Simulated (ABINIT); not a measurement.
# Hf (P6_3/mmc) in ABINIT: a series of runs

The runs below take Hf through relaxation of cell and atoms, with PBE.

Everything below comes from runs of ABINIT 10.8.3 (patched build). Logs are shortened: lines on timing, memory, paths and dates and some standing lists are left out, and cuts for length are marked. The log counts tension as positive stress, the text compression.

### Step 1. The crystal as given

It takes space group P6_3/mmc (No. 194, hexagonal). Conventional cell: a = 3.197 Å, b = 3.197 Å, c = 5.058 Å, α = 90.00°, β = 90.00°, γ = 120.00°. Hf (site symmetry -6m2) is surrounded by 12 Hf at 3.13 to 3.20 Å.

### Step 2. Relaxation of cell and atoms, PBE, target pressure 10 GPa, at which the enthalpy is minimised

Contents of run.abi:

```
# Pseudopotentials
pp_dirpath "./"
pseudos "Hf.GGA_PBE-JTH.xml"

# Structure
acell 3*1.0
rprim
     6.0408875026     0.0000000000     0.0000000000
    -3.0204437513     5.2315620387     0.0000000000
     0.0000000000     0.0000000000     9.5578567931
ntypat 1
znucl 72
natom 2
typat 1 1
xred
     0.6666666667     0.3333333333     0.7500000000
     0.3333333333     0.6666666667     0.2500000000
chkprim 0
chksymtnons 0
tolsym 1.0e-6

# Plane-wave basis
ecut 517.016339 eV
pawecutdg 38.0
pawxcdev 0

# k points
kptopt 1
ngkpt 10 10 5
nshiftk 1
shiftk 0.0 0.0 0.0

# Exchange and correlation
ixc 11

# Bands and occupations
nband 16
occopt 3
tsmear 0.05 eV

# SCF cycle
nstep 100
tolvrs 1.0e-9

# Output
iomode 3
prtwf 0
prtden 0
prteig 0
prtebands 0
enunit 2

# Relaxation
ionmov 2
ntime 60
tolmxf 0.0005
optcell 2
dilatmx 1.08
ecutsm 0.5
strtarget 3*-3.398931e-04 3*0.0
```

Potentials or basis: JTH PAW PBE v2.0.

Launch:

```bash
> abinit run.abi > log 2>&1
```

run.abo:

```text
.Version 10.8.3 of ABINIT
 Symmetries : space group P6_3/m m c (#194); Bravais hP (primitive hexag.)
================================================================================
 Values of the parameters that define the memory need of the present run
     intxc =       0    ionmov =       2      iscf =      17    lmnmax =      18
     lnmax =       6     mgfft =      45  mpssoang =       3    mqgrid =    3001
     natom =       2  nloc_mem =       2    nspden =       1   nspinor =       1
    nsppol =       1      nsym =      24    n1xccc =       1    ntypat =       1
    occopt =       3   xclevel =       2
       mpw =        1525          nfft =       32805          nkpt =          42
 PAW method is used; the additional fine FFT grid is defined by:
   mgfftf=        60    nfftf =     96000
================================================================================
================================================================================

--------------------------------------------------------------------------------
------------- Echo of variables that govern the present computation ------------
--------------------------------------------------------------------------------
 -outvars: echo values of preprocessed input variables --------
            acell      1.0000000000E+00  1.0000000000E+00  1.0000000000E+00 Bohr
              amu      1.78490000E+02
          chkprim           0
      chksymtnons           0
          dilatmx      1.08000000E+00
             ecut      1.90000000E+01 Hartree
           ecutsm      5.00000000E-01 Hartree
           enunit           2
           ionmov           2
              ixc          11
         kptrlatt       10    0    0      0   10    0      0    0    5
          kptrlen      4.77892840E+01
            natom           2
            nband          16
            ngfft          27      27      45
          ngfftdg          40      40      60
             nkpt          42
            nstep         100
             nsym          24
            ntime          60
           ntypat           1
           occopt           3
          optcell           2
        pawecutdg      3.80000000E+01 Hartree
         pawxcdev           0
           prtden           0
        prtebands           0
           prteig           0
            prtwf           0
            rprim      6.0408875026E+00  0.0000000000E+00  0.0000000000E+00
                      -3.0204437513E+00  5.2315620387E+00  0.0000000000E+00
                       0.0000000000E+00  0.0000000000E+00  9.5578567931E+00
          spgroup         194
        strtarget     -3.39893100E-04 -3.39893100E-04 -3.39893100E-04
                       0.00000000E+00  0.00000000E+00  0.00000000E+00
           tolmxf      5.00000000E-04
           tolsym      1.00000000E-06
           tolvrs      1.00000000E-09
           tsmear      1.83746611E-03 Hartree
            typat      1  1
           useylm           1
           xangst      1.5983499989E+00  9.2280780214E-01  3.7933499974E+00
                      -2.7817247100E-16  1.8456156043E+00  1.2644499991E+00
            xcart      3.0204437513E+00  1.7438540129E+00  7.1683925948E+00
                      -5.2566978596E-16  3.4877080258E+00  2.3894641983E+00
             xred      6.6666666667E-01  3.3333333333E-01  7.5000000000E-01
                       3.3333333333E-01  6.6666666667E-01  2.5000000000E-01
            znucl       72.00000

================================================================================

 chkinp: Checking input parameters for consistency.

================================================================================
== DATASET  1 ==================================================================

--- !DatasetInfo
iteration_state: {dtset: 1, }
dimensions: {natom: 2, nkpt: 42, mband: 16, nsppol: 1, nspinor: 1, nspden: 1, mpw: 1525, }
cutoff_energies: {ecut:  19.0, pawecutdg:  38.0, }
electrons: {nelect:   2.40000000E+01, charge:   0.00000000E+00, occopt:   3.00000000E+00, tsmear:   1.83746611E-03, }
meta: {optdriver: 0, ionmov: 2, optcell: 2, iscf: 17, paral_kgb: 0, }
...

 Exchange-correlation functional for the present dataset will be:
  GGA: Perdew-Burke-Ernzerhof functional - ixc=11
  J.P.Perdew, K.Burke, M.Ernzerhof, PRL 77, 3865 (1996)

 Real(R)+Recip(G) space primitive vectors, cartesian coordinates (Bohr,Bohr^-1):
 R(1)=  6.0408875  0.0000000  0.0000000  G(1)=  0.1655386  0.0955737  0.0000000
 R(2)= -3.0204438  5.2315620  0.0000000  G(2)=  0.0000000  0.1911475  0.0000000
 R(3)=  0.0000000  0.0000000  9.5578568  G(3)=  0.0000000  0.0000000  0.1046260
 Unit cell volume ucvol=  3.0205960E+02 bohr^3
 Angles (23,13,12)=  9.00000000E+01  9.00000000E+01  1.20000000E+02 degrees

 Coarse grid specifications (used for wave-functions):
[... 310 lines left out ...]

 Difference of energy with previous step (new-old):
           Absolute (Ha)= 3.34725E-03
           Relative     = 3.34496E-05

--- Iteration: ( 4/60) Internal Cycle: (1/1)
--------------------------------------------------------------------------------

---SELF-CONSISTENT-FIELD CONVERGENCE--------------------------------------------
[... 74 lines left out ...]
  5.89292545123921E+00  0.00000000000000E+00  0.00000000000000E+00
 -2.94646272561961E+00  5.10342314342441E+00  0.00000000000000E+00
  0.00000000000000E+00  0.00000000000000E+00  9.31564203969665E+00
 Unitary Cell Volume (ucvol) [Bohr^3]=  2.80159476955003E+02
 Angles (23,13,12)= [degrees]
  9.00000000000000E+01  9.00000000000000E+01  1.19999999999789E+02
 Lengths [Bohr]
  5.89292545123921E+00  5.89292545127678E+00  9.31564203969665E+00
 Stress tensor in cartesian coordinates (strten) [Ha/bohr^3]
 -3.38233578789392E-04  0.00000000000000E+00  0.00000000000000E+00
  0.00000000000000E+00 -3.38233579748694E-04  0.00000000000000E+00
  0.00000000000000E+00  0.00000000000000E+00 -3.41772692621575E-04
 Total energy (etotal) [Ha]= -1.00066933308176E+02

 Difference of energy with previous step (new-old):
           Absolute (Ha)=-2.66581E-04
           Relative     =-2.66403E-06

 At Broyd/MD step   4, gradients are converged :
  max grad (force/stress) = 1.8796E-04 < tolmxf= 5.0000E-04 ha/bohr (free atoms)

================================================================================

 ----iterations are completed or convergence reached----

 Mean square residual over all n,k,spin=   80.117E-10; max=  24.834E-07
 reduced coordinates (array xred) for    2 atoms
       0.666666666667      0.333333333333      0.750000000000
       0.333333333333      0.666666666667      0.250000000000
 rms dE/dt=  2.6382E-27; max dE/dt=  2.1541E-27; dE/dt below (all hartree)
    1      -0.000000000000      0.000000000000      0.000000000000
    2       0.000000000000     -0.000000000000      0.000000000000

 cartesian coordinates (angstrom) at end:
    1      1.55920092611525     0.90020507442101     3.69721910174482
    2     -0.00000000000000     1.80041014884201     1.23240636724827

 cartesian forces (hartree/bohr) at end:
    1      0.00000000000000    -0.00000000000000    -0.00000000000000
    2     -0.00000000000000     0.00000000000000    -0.00000000000000
 frms,max,avg= 3.2237840E-28 4.2209241E-28   0.000E+00  0.000E+00  0.000E+00 h/b

 cartesian forces (eV/Angstrom) at end:
    1      0.00000000000000    -0.00000000000000    -0.00000000000000
    2     -0.00000000000000     0.00000000000000    -0.00000000000000
 frms,max,avg= 1.6577364E-26 2.1704864E-26   0.000E+00  0.000E+00  0.000E+00 e/A
 length scales=  5.892925451239  5.892925451277  9.315642039697 bohr
              =  3.118401852231  3.118401852250  4.929625468993 angstroms
 Fermi (or HOMO) energy (hartree) =  -0.05992   Average Vxc (hartree)=  -0.43225
 Eigenvalues (hartree) for nkpt=  42  k points:
 kpt#   1, nband= 16, wtk=  0.00200, kpt=  0.0000  0.0000  0.0000 (reduced coord)
  -2.32728   -2.32359   -1.19878   -1.16376   -1.16376   -1.15780   -1.15780   -1.15777
  -0.33940   -0.20400   -0.02511   -0.01475   -0.01475   -0.00289    0.01887    0.01887
      occupation numbers for kpt#   1
   2.00000    2.00000    2.00000    2.00000    2.00000    2.00000    2.00000    2.00000
   2.00000    2.00000    0.00000    0.00000    0.00000    0.00000    0.00000    0.00000
 prteigrs : prtvol=0 or 1, do not print more k-points.

 Fermi (or HOMO) energy (eV) =  -1.63049   Average Vxc (eV)= -11.76201
 Eigenvalues (   eV  ) for nkpt=  42  k points:
 kpt#   1, nband= 16, wtk=  0.00200, kpt=  0.0000  0.0000  0.0000 (reduced coord)
 -63.32862  -63.22824  -32.62037  -31.66750  -31.66750  -31.50524  -31.50524  -31.50466
  -9.23557   -5.55122   -0.68326   -0.40137   -0.40137   -0.07857    0.51340    0.51340
 prteigrs : prtvol=0 or 1, do not print more k-points.

--- !EnergyTerms
iteration_state     : {dtset: 1, itime: 4, icycle: 1, }
comment             : Components of total free energy in Hartree
kinetic             :  1.08530866770228E+01
hartree             :  1.18225075149825E+01
xc                  : -1.81001815118566E+01
Ewald energy        : -8.00678656843511E+01
psp_core            :  1.59044295934939E+01
local_psp           : -4.64298471175414E-01
PAW spherical_terms : -4.00143160696637E+01
internal            : -1.00066637951548E+02
'-kT*entropy'       : -2.95558002864560E-04
total_energy        : -1.00066933509550E+02
total_energy_eV     : -2.72295997817928E+03
...

--- !EnergyTermsDC
iteration_state     : {dtset: 1, itime: 4, icycle: 1, }
comment             : '"Double-counting" decomposition of free energy'
band_energy         : -2.45382645166629E+01
Ewald energy        : -8.00678656843511E+01
psp_core            :  1.59044295934939E+01
xc_dc               : -2.20262567673976E+01
PAW spherical_terms :  1.06613196247446E+01
internal            : -1.00066637750173E+02
'-kT*entropy'       : -2.95558002864560E-04
total_energy_dc     : -1.00066933308176E+02
total_energy_dc_eV  : -2.72295997269960E+03
...

--- !EnergyTermsWithPAWCore
iteration_state     : {dtset: 1, itime: 4, icycle: 1, }
comment             : 'Components of total free energy, including PAW core contributions'
Total energy        : -3.01569682740286E+04
Total energy DC     : -3.01569682738272E+04
Total energy (eV)   : -8.20612911712386E+05
Total energy DC (eV): -8.20612911706906E+05
...

 Cartesian components of stress tensor (hartree/bohr^3)
  sigma(1 1)= -3.38233579E-04  sigma(3 2)=  0.00000000E+00
  sigma(2 2)= -3.38233580E-04  sigma(3 1)=  0.00000000E+00
  sigma(3 3)= -3.41772693E-04  sigma(2 1)=  0.00000000E+00

-Cartesian components of stress tensor (GPa)         [Pressure=  9.9859E+00 GPa]
- sigma(1 1)= -9.95117545E+00  sigma(3 2)=  0.00000000E+00
- sigma(2 2)= -9.95117548E+00  sigma(3 1)=  0.00000000E+00
- sigma(3 3)= -1.00552998E+01  sigma(2 1)=  0.00000000E+00

== END DATASET(S) ==============================================================
================================================================================

 -outvars: echo values of variables after computation  --------
            acell      5.8929254512E+00  5.8929254513E+00  9.3156420397E+00 Bohr
           etotal     -1.0006693331E+02
            fcart      3.6554275060E-28 -4.2209241091E-28 -0.0000000000E+00
                      -3.6554275060E-28  4.2209241091E-28 -0.0000000000E+00
            rprim      1.0000000000E+00  0.0000000000E+00  0.0000000000E+00
                      -5.0000000000E-01  8.6602540379E-01  0.0000000000E+00
                       0.0000000000E+00  0.0000000000E+00  1.0000000000E+00
           strten     -3.3823357879E-04 -3.3823357975E-04 -3.4177269262E-04
                       0.0000000000E+00  0.0000000000E+00  0.0000000000E+00
           xangst      1.5592009261E+00  9.0020507442E-01  3.6972191017E+00
                      -1.4618345901E-16  1.8004101488E+00  1.2324063672E+00
             xred      6.6666666667E-01  3.3333333333E-01  7.5000000000E-01
                       3.3333333333E-01  6.6666666667E-01  2.5000000000E-01
 Calculation completed.
```

It took 90 s on 1 thread of Arm Neoverse V2, shared host; peak memory 0.16 GiB.

What came out:

```yaml
Free_energy: -2722.9600 eV
Relaxed_volume: 20.76 Å³/atom
Relaxed_cell: a = 3.118 Å, b = 3.118 Å, c = 4.930 Å, α = 90.00°, β = 90.00°, γ = 120.00°
Space_group_after_relaxing_to_0.05_Å: P6_3/mmc (No. 194)
Energy_change_on_relaxing_the_enthalpy_is_what_falls: +50.6 meV/atom
Ionic_steps: 4
Pressure_after_relaxing: 10.0 GPa
Band_gap_on_the_k_mesh: none (metal or under the smearing width)
Valence_electrons_inside_the_program's_atomic_spheres: Hf 9.57 (radii [1.2759] Å)
```

The path:
```tsv
step	energy change (eV)	largest force (eV/Å)	pressure (GPa)	volume (Å³)
1	0.0000	0.0000	0.61	44.76
2	0.0174	0.0000	3.94	43.49
3	0.1085	0.0000	10.38	41.40
4	0.1012	0.0000	9.99	41.52
```

Final structure:
```cif
data_structure
_symmetry_space_group_name_H-M 'P 1'
_symmetry_Int_Tables_number 1
_cell_length_a 3.1184
_cell_length_b 3.1184
_cell_length_c 4.9296
_cell_angle_alpha 90.000
_cell_angle_beta 90.000
_cell_angle_gamma 120.000
_cell_volume 41.52
loop_
_atom_site_label
_atom_site_type_symbol
_atom_site_fract_x
_atom_site_fract_y
_atom_site_fract_z
_atom_site_occupancy
Hf1 Hf 0.66667 0.33333 0.75000 1
Hf2 Hf 0.33333 0.66667 0.25000 1
```

### Step 3. Relaxation of cell and atoms, PBE, target pressure 20 GPa, at which the enthalpy is minimised

run.abi, as its differences from that of step 2:

```diff
@@ -59,2 +59,2 @@
 ecutsm 0.5
-strtarget 3*-3.398931e-04 3*0.0
+strtarget 3*-6.797862e-04 3*0.0
```

Potentials or basis: JTH PAW PBE v2.0.

Launch:

```bash
> abinit run.abi > log 2>&1
```

It took 2.4 min on 1 thread of Arm Neoverse V2, shared host; peak memory 0.16 GiB.

It converged, with:

| Property | Result |
| --- | --- |
| Free energy | -2722.7218 eV |
| Relaxed volume | 19.46 Å³/atom |
| Relaxed cell | a = 3.048 Å, b = 3.048 Å, c = 4.836 Å, α = 90.00°, β = 90.00°, γ = 120.00° |
| Space group after relaxing (to 0.05 Å) | P6_3/mmc (No. 194) |
| Energy change on relaxing (the enthalpy is what falls) | +169.7 meV/atom |
| Ionic steps | 7 |
| Pressure after relaxing | 20.0 GPa |
| Band gap on the k mesh | none (metal or under the smearing width) |
| Valence electrons inside the program's atomic spheres | Hf 9.66 (radii [1.2759] Å) |

Step by step:
| step | energy change (eV) | largest force (eV/Å) | pressure (GPa) | volume (Å³) |
| --- | --- | --- | --- | --- |
| 1 | 0.0000 | 0.0000 | 0.61 | 44.76 |
| 2 | 0.0656 | 0.0000 | 7.87 | 42.16 |
| 3 | 0.3806 | 0.0000 | 21.51 | 38.61 |
| 4 | 0.3350 | 0.0000 | 19.90 | 38.96 |
| 5 | 0.3375 | 0.0000 | 19.98 | 38.94 |
| 6 | 0.3404 | 0.0000 | 20.08 | 38.92 |
| 7 | 0.3394 | 0.0000 | 20.04 | 38.92 |

Final structure:
```cif
data_structure
_symmetry_space_group_name_H-M 'P 1'
_symmetry_Int_Tables_number 1
_cell_length_a 3.0484
_cell_length_b 3.0484
_cell_length_c 4.8365
_cell_angle_alpha 90.000
_cell_angle_beta 90.000
_cell_angle_gamma 120.000
_cell_volume 38.92
loop_
_atom_site_label
_atom_site_type_symbol
_atom_site_fract_x
_atom_site_fract_y
_atom_site_fract_z
_atom_site_occupancy
Hf1 Hf 0.66667 0.33333 0.75000 1
Hf2 Hf 0.33333 0.66667 0.25000 1
```

Levels at points of the mesh, in eV from the Fermi level:
| k point | band 8 | band 9 | band 10 | band 11 | band 12 | band 13 | band 14 | band 15 | band 16 |
| --- | --- | --- | --- | --- | --- | --- | --- | --- | --- |
| (0.00, 0.00, 0.00) | -29.65 | -7.82 | -4.16 | 1.20 | 1.22 | 1.22 | 1.53 | 2.21 | 2.21 |
| (0.50, 0.00, 0.00) | -29.80 | -3.57 | -3.30 | -2.69 | -0.49 | 0.78 | 1.07 | 1.97 | 6.92 |

The run has no spin-orbit coupling, so splittings on Hf are missing.

### Step 4. Relaxation of cell and atoms, PBE, target pressure 30 GPa, at which the enthalpy is minimised

run.abi, as its differences from that of step 3:

```diff
@@ -59,2 +59,2 @@
 ecutsm 0.5
-strtarget 3*-6.797862e-04 3*0.0
+strtarget 3*-1.019679e-03 3*0.0
```

Launch:

```bash
> abinit run.abi > log 2>&1
```

Run time: 2.5 min. Hardware: 1 thread of Arm Neoverse V2, shared host; peak memory 0.16 GiB.

It converged, with:

* Free energy: -2722.4090 eV
* Relaxed volume: 18.45 Å³/atom
* Relaxed cell: a = 2.991 Å, b = 2.991 Å, c = 4.764 Å, α = 90.00°, β = 90.00°, γ = 120.00°
* Space group after relaxing (to 0.05 Å): P6_3/mmc (No. 194)
* Energy change on relaxing (the enthalpy is what falls): +326.1 meV/atom
* Ionic steps: 7
* Pressure after relaxing: 30.0 GPa
* Band gap on the k mesh: none (metal or under the smearing width)
* Valence electrons inside the program's atomic spheres: Hf 9.74 (radii [1.2759] Å)

The path:
| step | energy change (eV) | largest force (eV/Å) | pressure (GPa) | volume (Å³) |
| --- | --- | --- | --- | --- |
| 1 | 0.0000 | 0.0000 | 0.61 | 44.76 |
| 2 | 0.1466 | 0.0000 | 12.28 | 40.86 |
| 3 | 0.7529 | 0.0000 | 32.98 | 36.39 |
| 4 | 0.6433 | 0.0000 | 29.81 | 36.95 |
| 5 | 0.6481 | 0.0000 | 29.95 | 36.93 |
| 6 | 0.6543 | 0.0000 | 30.09 | 36.89 |
| 7 | 0.6521 | 0.0000 | 30.02 | 36.90 |

Final structure:
```
Hf
1.0
     2.99066    0.00000    0.00000
    -1.49533    2.58999    0.00000
     0.00000    0.00000    4.76439
Hf
2
Cartesian
  1.4953 0.8633 3.5733
  0.0000 1.7267 1.1911
```

Levels at points of the mesh, in eV from the Fermi level:
| k point | band 8 | band 9 | band 10 | band 11 | band 12 | band 13 | band 14 | band 15 | band 16 |
| --- | --- | --- | --- | --- | --- | --- | --- | --- | --- |
| (0.00, 0.00, 0.00) | -29.48 | -7.99 | -4.38 | 1.21 | 1.21 | 1.43 | 1.47 | 2.25 | 2.25 |
| (0.50, 0.00, 0.00) | -29.65 | -3.68 | -3.56 | -2.92 | -0.32 | 0.76 | 1.11 | 2.05 | 7.34 |

Caveat: the volume moved by over 15 %. The run has no spin-orbit coupling, so splittings on Hf are missing.

### Step 5. Summary

| cell | gap on the mesh (eV) | pressure (GPa) |
| --- | --- | --- |
| relaxed to 10 GPa | none | 10.0 |
| relaxed to 20 GPa | none | 20.0 |
| relaxed to 30 GPa | none | 30.0 |

Alike in all rows: task relaxation of cell and atoms; level PBE; potentials or basis JTH PAW PBE v2.0; no spin polarisation; k mesh 10 × 10 × 5; cutoff (eV) 517; smearing fermi-dirac 0.05 eV.

Caveats: the volume moved by over 15 % (some runs).

Total energies depend on the potentials used, so only differences within one code and one set of settings carry meaning.
